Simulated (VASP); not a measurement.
## InGaP2 under changes of volume

One of the cells (22.171 Å³/atom); the others are scaled copies at fixed shape and fractional positions:

```
In Ga P
1.0
     1.98383    1.14536    6.50500
    -1.98383    1.14536    6.50500
     0.00000   -2.29073    6.50500
In Ga P
1 1 2
Direct
  0.49925 0.49925 0.49925
  0.99999 0.99999 0.99999
  0.37010 0.37010 0.37010
  0.88065 0.88065 0.88065
```

The cell comes from a database or a generator and needn't be the stable form of this composition.

```yaml
Program: VASP 6.6.1
Functional: LDA
Potentials_or_basis: VASP PAW LDA potentials, release 64 (In_d, Ga_d, P)
Cutoff: 520 eV
k_mesh: 8 × 8 × 8
Occupations: gaussian, width 0.02 eV
Spin: no spin polarisation
```

```tsv
volume (Å³/atom)	energy over the lowest point (meV/atom)	pressure (GPa)	gap on the mesh (eV)	largest force (eV/Å)
21.284	9.09	3.4	0.90	0.064
21.728	?	?	?	?
22.171	0.00	-0.1	0.69	0.009
22.614	2.26	-1.6	0.58	0.041
23.058	8.43	-2.9	0.48	0.070
```

Problem. What does the run at 21.728 Å³/atom give?

Solution. Energy over the lowest point 2.10 meV/atom; pressure 1.6 GPa; gap on the mesh 0.79 eV; largest force 0.030 eV/Å.

Worked out: A Birch-Murnaghan fit of order 2 (a polynomial in V^(-2/3)) to the other rows has its minimum at 22.16 Å³/atom with B0 = V·E''(V) = 79 GPa at fixed shape and positions, which overstates the stiffness. It gives 2.13 meV/atom at 21.728 Å³/atom, against the run's 2.10, and -dE/dV = 1.6 GPa, against 1.6. A straight line through the other rows of the gap, of slope -5.26 eV per unit of ln V (its deformation potential), gives 0.79 eV, against the run's 0.79.

Energies are extrapolated to zero smearing.

Caveats: spin-orbit coupling is left out, which moves the levels of the heavy elements.

A mesh can miss the band edges.

Cost: 5 timed runs behind this (LDA equation of state; inputs of 4 atoms) took 85 s to 1.7 min of wall time each (median 92 s), on 2 MPI ranks of Intel Xeon 6975P-C (Granite Rapids). Launch command: `mpirun -np 2 vasp_std > vasp.out`. The hosts were shared with other jobs, which can slow a run.
